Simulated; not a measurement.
Input file:

```yaml
crystal:
  lattice:
    - [2.082997412, -2.0804492413, 0.1663275062]
    - [2.082997412, 2.0804492413, 0.1663275062]
    - [-0.4102283108, 0.0, 5.1349717248]
  atoms:
    - { symbol: Cu, position: [-0.00575, 0.49425, 0.00185] }
    - { symbol: Cu, position: [0.49425, -0.00575, 0.50185] }
    - { symbol: O, position: [0.4942615505, 0.4942384495, 0.25185] }
    - { symbol: O, position: [0.4942384495, 0.4942615505, 0.75185] }
basis:
  ecutwfc: 420
kpoints:
  mp_grid: { grid: [14, 14, 8] }
  band_path:
    path:
      - [[0.0, 0.0, 0.0], [0.5, 0.5, -4.78e-05], [0.50219132, 0.49780868, -4.78e-05]]
      - [[0.49780868, -0.49780868, 0.0], [0.0, 0.0, 0.0], [0.0, 0.0, 0.5], [0.49780868, -0.49780868, 0.5]]
      - [[0.50219132, 0.49780868, 0.4999522], [0.5, 0.5, 0.4999522], [0.5, 0.5, -4.78e-05]]
      - [[0.0, 0.0, 0.0], [0.5, 0.0, -2.39e-05], [0.5, 0.0, 0.4999761], [0.0, 0.0, 0.5], [0.5, 0.5, 0.4999522]]
    npoints: 14
hamiltonian:
  xc: pbe
scf:
  occupations: { method: gaussian, width: 0.1 }
  n_extra_bands: 10
output:
  forces: true
  stress: true
  eigenvalues: true
  populations: true
  dos: { projected: true, de: 0.02, nscf_kmesh: { grid: [21, 21, 12] } }
  bader: true
  write_density: true
  write_potential: true
  elf: true
  volumetric_format: npy
```

Launched with
```bash
dft run input.yaml --threads 1 --pin off --max-ram 2560MiB --backend cpu --events-out ev --progress --plain --runs-dir out
```

Method: DFT PBE, scalar-relativistic, plane waves, PAW.

From the run's log, abridged (iterations and final results):

```
SCF iter   1: F=—  HF=-14382.570997 eV  |F-HF|=—  |Δ(HF+E_count)|=         —  Δρ=5.60e-3  dr2=4.55e-3  ethr=1.77e-3  ⟨swp⟩=4.9  Hψ=54933  notcnv=0  defer=188
SCF iter   2: F=—  HF=-14382.570575 eV  |F-HF|=—  |Δ(HF+E_count)|=   4.22e-4  Δρ=1.64e-3  dr2=4.92e-4  ethr=9.09e-6  ⟨swp⟩=2.0  Hψ=25448  notcnv=0  defer=303
SCF iter   3: F=—  HF=-14382.570492 eV  |F-HF|=—  |Δ(HF+E_count)|=   8.32e-5  Δρ=6.18e-4  dr2=1.03e-4  ethr=9.83e-7  ⟨swp⟩=2.0  Hψ=20944  notcnv=0  defer=303
SCF iter   4: F=—  HF=-14382.570476 eV  |F-HF|=—  |Δ(HF+E_count)|=   1.60e-5  Δρ=5.52e-4  dr2=8.75e-5  ethr=2.06e-7  ⟨swp⟩=2.0  Hψ=24115  notcnv=0  defer=303
SCF iter   5: F=—  HF=-14382.570355 eV  |F-HF|=—  |Δ(HF+E_count)|=   1.21e-4  Δρ=3.21e-4  dr2=2.83e-5  ethr=1.75e-7  ⟨swp⟩=1.0  Hψ=13619  notcnv=0  defer=303
SCF iter   6: F=—  HF=-14382.570350 eV  |F-HF|=—  |Δ(HF+E_count)|=   5.18e-6  Δρ=9.57e-5  dr2=2.45e-6  ethr=5.67e-8  ⟨swp⟩=2.3  Hψ=17582  notcnv=0  defer=303
SCF iter   7: F=-14382.570349 eV  HF=-14382.570349 eV  |F-HF|=7.46e-8  |Δ(HF+E_count)|=   4.40e-7  Δρ=1.54e-5  dr2=7.12e-8  ethr=2.00e-10  ⟨swp⟩=9.9  Hψ=106197  notcnv=0
SCF 1 converged in 7 iterations: F = -14382.570349 eV  dr2 = 7.12e-8
SCF converged after 7 iterations
Free energy (F): -14382.570349 eV
Harris-Foulkes:  -14382.570349 eV  (|F-HF|=7.46e-8)
Internal energy: -14382.557414 eV  (E = F + TS)
E sigma→0 (E₀):  -14382.563882 eV
Entropy (-TS):   -0.012936 eV (-3.234 meV/atom)
Fermi energy:    10.698564 eV
--- Per-component energies (eV) ---
  E_band       = -934.348314
  E_kinetic    = 941.019410
  E_local      = -10195.844781  (includes V_loc(G=0)·N_el)
  E_nonlocal   = 876.022597
  E_hartree    = 4412.946316
  E_xc         = -323.247508
  E_vxc        = -414.858116  (∫ρ·V_xc dr)
  E_paw        = -3637.432559  (= ΣΔE_a)
  E_vpaw       = -966.556282  (= ΣTr[D̂ρ^β])
  E_aug_tail   = 0.005522  (compensation charges beyond the density's cutoff)
  E_ewald      = -6456.026410
  E_smearing   = -0.012936  (= −TS)
--- Forces (eV/Å), atoms counted from 1 ---
  atom   1  Cu     0.00000000     0.00000000     0.00000000
  atom   2  Cu     0.00000000     0.00000000     0.00000000
  atom   3  O      0.00000000     0.00003623     0.00000000
  atom   4  O      0.00000000    -0.00003623     0.00000000
--- Stress (GPa, compression-positive) ---
       -0.029945       0.000000      -0.002225
        0.000000       0.040244       0.000000
       -0.002225       0.000000       0.000541
  P = ⅓ Tr σ = 0.0036 GPa (0.036 kbar)
--- Band table (eV; the first three rows and the last of 429) ---
  k-point 0: bands = ["-102.0052", "-102.0049", "-59.4994", "-59.4994", "-59.4654", "-59.4601", "-59.1620", "-59.1620", "-9.0809", "-7.7774", "2.6276", "5.2852", "5.2942", "6.9952", "7.2254", "7.2261", "7.4446", "7.7392", "8.2331", "8.3215", "8.3251", "8.3409", "8.4312", "8.8003", "11.3492", "11.3595", "12.0366", "16.7191", "17.8998", "23.7934", "25.0139", "25.0188", "25.3331", "26.3807", "26.4515"]
  k-point 1: bands = ["-102.0052", "-102.0049", "-59.4994", "-59.4994", "-59.4652", "-59.4603", "-59.1620", "-59.1620", "-9.0395", "-7.8382", "2.7811", "5.2907", "5.2991", "6.9894", "7.1460", "7.1462", "7.4278", "7.4452", "8.2886", "8.3443", "8.4277", "8.4484", "8.4523", "8.7619", "11.2823", "11.2923", "12.2593", "16.2177", "18.5354", "23.8440", "25.0844", "25.0921", "25.0953", "26.3691", "26.3788"]
  k-point 2: bands = ["-102.0051", "-102.0049", "-59.4994", "-59.4994", "-59.4646", "-59.4609", "-59.1620", "-59.1620", "-8.9189", "-8.0048", "3.2207", "5.3043", "5.3109", "6.5485", "6.9936", "6.9937", "7.1874", "7.4413", "8.3342", "8.3541", "8.4179", "8.6613", "8.7301", "8.7344", "11.1055", "11.1142", "12.7904", "15.4799", "19.6528", "23.9996", "24.4313", "25.2953", "25.2969", "25.9028", "26.3288"]
  k-point 428: bands = ["-102.0040", "-102.0040", "-59.5097", "-59.5097", "-59.4608", "-59.4608", "-59.1702", "-59.1702", "-7.7546", "-7.7546", "4.8880", "4.8880", "5.0159", "5.0159", "5.3234", "5.3234", "7.8299", "7.8299", "8.3578", "8.3578", "8.8020", "8.8020", "9.2839", "9.2839", "10.1755", "10.1755", "14.6473", "14.6473", "20.9827", "20.9827", "22.0392", "22.0392", "26.0629", "26.0629", "26.8596"]
--- Löwdin populations: 4 sites ---
  site symbol q [e]
     0     Cu     18.0142
     1     Cu     18.0142
     2      O      6.8759
     3      O      6.8759
  spilling = 0.004397 (of n_electrons = 50.000000)
--- Bader charges: 4 sites ---
  site symbol charge [e]  shift [e]
     0     Cu      0.9730     0.0062
     1     Cu      0.9730     0.0062
     2      O     -0.9730     0.0062
     3      O     -0.9730     0.0062
  estimated error of the sums over rays = 2.5e-4 e
```

The run converged.

It took 2.6 min on 1 thread of Arm Neoverse V1 (shared host), peak memory 1.3 GiB.

Spin polarisation was left out, and a magnetic state may lie lower.